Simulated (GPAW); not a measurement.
PtSe2 (Sudovikovite):

```
Pt Se
1.0
     3.72400    0.00000    0.00000
    -1.86200    3.22508    0.00000
     0.00000    0.00000    5.06200
Pt Se
1 2
Direct
  0.00000 0.00000 0.00000
  0.66667 0.33333 0.75000
  0.33333 0.66667 0.25000
```

| Property | Result |
| --- | --- |
| Program | GPAW 26.7.0 |
| Task | relaxation of cell and atoms |
| Functional | PBEsol |
| Potentials or basis | PAW data sets generated in the run's folder for this functional |
| Cutoff | 600 eV |
| Basis | pw |
| k mesh | 7 × 7 × 5 |
| Occupations | fermi-dirac, width 0.05 eV |
| Spin | no spin polarisation |

At the start: pressure 2.1 GPa; volume 20.27 Å³/atom.

Question: How do energy, volume and symmetry change on relaxing?

Answer: Over 12 steps the energy falls by 7.8 meV/atom and the volume is 19.83 Å³/atom (-2.2 %); space group P-3m1 (No. 164, to 0.05 Å).

The path:
| step | energy change (eV) | largest force (eV/Å) | pressure (GPa) | volume (Å³) |
| --- | --- | --- | --- | --- |
| 1 | 0.0000 | 0.3793 | 2.15 | 60.80 |
| 2 | -0.0064 | 0.2681 | 1.25 | 61.03 |
| 3 | -0.0120 | 0.0556 | -0.44 | 61.45 |
| 4 | -0.0125 | 0.0385 | -0.54 | 61.44 |
| 5 | -0.0162 | 0.0774 | -1.06 | 61.03 |
| 6 | -0.0192 | 0.1406 | -1.01 | 60.36 |
| 7 | -0.0213 | 0.1285 | -0.41 | 59.69 |
| 8 | -0.0221 | 0.0640 | 0.15 | 59.44 |
| 9 | -0.0224 | 0.0250 | 0.34 | 59.42 |
| 10 | -0.0228 | 0.0052 | 0.42 | 59.43 |
| 11 | -0.0232 | 0.0283 | 0.34 | 59.45 |
| 12 | -0.0234 | 0.0189 | 0.14 | 59.48 |

Final structure:
```
CELL_PARAMETERS angstrom
3.75555 0.00000 0.00000
-1.87777 3.25240 0.00000
0.00000 0.00000 4.86988
ATOMIC_POSITIONS crystal
Pt 0.00000 0.00000 0.00000
Se 0.66667 0.33333 0.73865
Se 0.33333 0.66667 0.26135
```

Caveat: the real-space grid changes only in steps as the cell moves.

A run of the PBEsol cell relaxation behind this (3 atoms in its input) needed 7.4 min (wall time) on one thread of AMD EPYC 7R43 (Zen 3). The host was shared, so the time is rough.
